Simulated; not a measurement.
A plane-wave DFT run (scalar-relativistic PAW potentials unless the input names others): input and command.

```yaml
crystal:
  lattice:
    - [3.5945045569, 0.0, 0.0]
    - [0.0, 3.5945045569, 0.0]
    - [0.0, 0.0, 6.1058988389]
  atoms:
    - { symbol: Al, position: [0.0, 0.0, 0.0] }
    - { symbol: Tl, position: [0.5, 0.5, 0.5] }
    - { symbol: F, position: [0.5, 0.0, 0.0] }
    - { symbol: F, position: [0.0, 0.5, 0.0] }
    - { symbol: F, position: [0.0, 0.0, 0.2877575657] }
    - { symbol: F, position: [0.0, 0.0, 0.7122424343] }
basis:
  ecutwfc: 500
kpoints:
  mp_grid: { grid: [6, 6, 4] }
hamiltonian:
  xc: r2scan
scf:
  occupations: { method: tetrahedron }
  lower_state_search: light
  convergence: { dr2_threshold: 1.0e-08 }
output:
  forces: true
  eigenvalues: true
  stress: true
```

```bash
dft run input.yaml --threads 1 --pin off --max-ram 2560MiB --backend cpu --events-out ev --progress --plain --runs-dir out
```

Abridged log:
```
Warning: output.forces, output.stress, relax.cell or npt_langevin: where a Kohn–Sham band that disperses or a degenerate level is filled in part under the method tetrahedron, the forces or the stress that this run publishes need not agree with its energy (scf.occupations.method in the input reference, under Limitations); prefer a smearing scheme for the forces or the stress
Warning: output.stress: scf.convergence.dr2_threshold = 1e-8 eV is looser than the 6e-10 eV advised for a printed stress (1e-10 eV for each atom of the cell: 6). ...
Basis set: ecut = 500 eV, 2031 PW (Γ), exchange–correlation on 108×108×180 points (64 copies of the dense FFT grid, shifted against one another)
Bands: 28, of which v1, the nominal top of the filled ones, is band 22 counted from 1 (21 counted from 0)
Symmetry: 16 space group operations
k-points: 30 of 144
SCF iter   1: F=—  HF=-15245.761078 eV  |F-HF|=—  |Δ(HF+E_count)|=         —  Δρ=9.01e-3  dr2=5.62e-2  dr2_τ=1.90e-1  ethr=1.77e-3  ⟨swp⟩=7.0  Hψ=3975  notcnv=0
SCF iter   2: F=—  HF=-15245.886409 eV  |F-HF|=—  |Δ(HF+E_count)|=   1.25e-1  Δρ=4.01e-3  dr2=7.74e-3  dr2_τ=1.33e-3  ethr=1.28e-4  ⟨swp⟩=2.9  Hψ=1907  notcnv=0  defer=53
SCF iter   3: F=—  HF=-15245.885399 eV  |F-HF|=—  |Δ(HF+E_count)|=   1.01e-3  Δρ=1.26e-3  dr2=7.80e-4  dr2_τ=1.15e-4  ethr=1.76e-5  ⟨swp⟩=2.0  Hψ=1455  notcnv=0  defer=53
SCF iter   4: F=—  HF=-15245.885225 eV  |F-HF|=—  |Δ(HF+E_count)|=   1.74e-4  Δρ=3.36e-4  dr2=4.22e-5  dr2_τ=9.71e-6  ethr=1.77e-6  ⟨swp⟩=2.1  Hψ=1296  notcnv=0  defer=53
SCF iter   5: F=—  HF=-15245.885220 eV  |F-HF|=—  |Δ(HF+E_count)|=   5.37e-6  Δρ=9.14e-5  dr2=3.84e-6  dr2_τ=6.64e-7  ethr=9.59e-8  ⟨swp⟩=2.1  Hψ=1516  notcnv=0  defer=53
SCF iter   6: F=—  HF=-15245.885221 eV  |F-HF|=—  |Δ(HF+E_count)|=   7.07e-7  Δρ=2.47e-5  dr2=2.24e-7  dr2_τ=5.89e-8  ethr=8.72e-9  ⟨swp⟩=2.3  Hψ=1570  notcnv=0  defer=53
SCF iter   7: F=—  HF=-15245.885221 eV  |F-HF|=—  |Δ(HF+E_count)|=   8.60e-8  Δρ=5.21e-6  dr2=1.72e-8  dr2_τ=1.69e-9  ethr=5.08e-10  ⟨swp⟩=2.0  Hψ=1573  notcnv=0  defer=53
SCF iter   8: F=-15245.885221 eV  HF=-15245.885221 eV  |F-HF|=6.73e-11  |Δ(HF+E_count)|=   5.71e-9  Δρ=9.36e-7  dr2=6.03e-10  dr2_τ=4.86e-11  ethr=2.27e-11  ⟨swp⟩=7.0  Hψ=3373  notcnv=0
SCF 1 converged in 8 iterations: F = -15245.885221 eV  dr2 = 6.03e-10
SCF converged after 8 iterations
Stability not checked: this state was not tested for a lower state beside it, because cold or Methfessel-Paxton smearing, or corrected tetrahedra, fill the levels in a way that the test cannot read (fill_not_monotonic; see scf.lower_state_search)
Free energy (F): -15245.885221 eV
Harris-Foulkes:  -15245.885221 eV  (|F-HF|=6.73e-11)
Internal energy: -15245.885221 eV  (E = F + TS)
E sigma→0 (E₀):  -15245.885221 eV
Fermi energy:    4.491601 eV
--- Forces (eV/Å), atoms counted from 1 ---
  atom   1  Al     0.00000000     0.00000000     0.00000000
  atom   2  Tl     0.00000000     0.00000000     0.00000000
  atom   3  F      0.00000000     0.00000000     0.00000000
  atom   4  F      0.00000000     0.00000000     0.00000000
  atom   5  F      0.00000000     0.00000000     0.00734063
  atom   6  F      0.00000000     0.00000000    -0.00734063
--- Stress (GPa, compression-positive) ---
        4.796962       0.000000       0.000000
        0.000000       4.796962       0.000000
        0.000000       0.000000       4.892296
  P = ⅓ Tr σ = 4.8287 GPa (48.287 kbar)
```

Apart from outputs, empty bands and the relaxation, which only the reference makes, the input differs from a reference run on usual settings in scf.occupations.width: 0.02 → not typed; scf.occupations.method: "gaussian" → "tetrahedron"; scf.lower_state_search: not typed → "light"; scf.convergence.dr2_threshold: not typed → 1e-08. The reference, at the same geometry, ended its own course with pressure 4.83 GPa, largest force 0.007 eV/Å, gap on the mesh 4.61 eV. This run converged in 8 SCF iterations with an energy at zero smearing within 0.01 meV/atom of the reference's, pressure 4.83 GPa, largest force 0.007 eV/Å, gap on the mesh 4.61 eV.

Of two timed runs behind this (inputs of 6 atoms), the shorter took 6.4 s of wall time and the longer 28 s, on one thread (processor not recorded). Of these: r2SCAN fixed-volume relaxation, 28 s. The program was a development build.
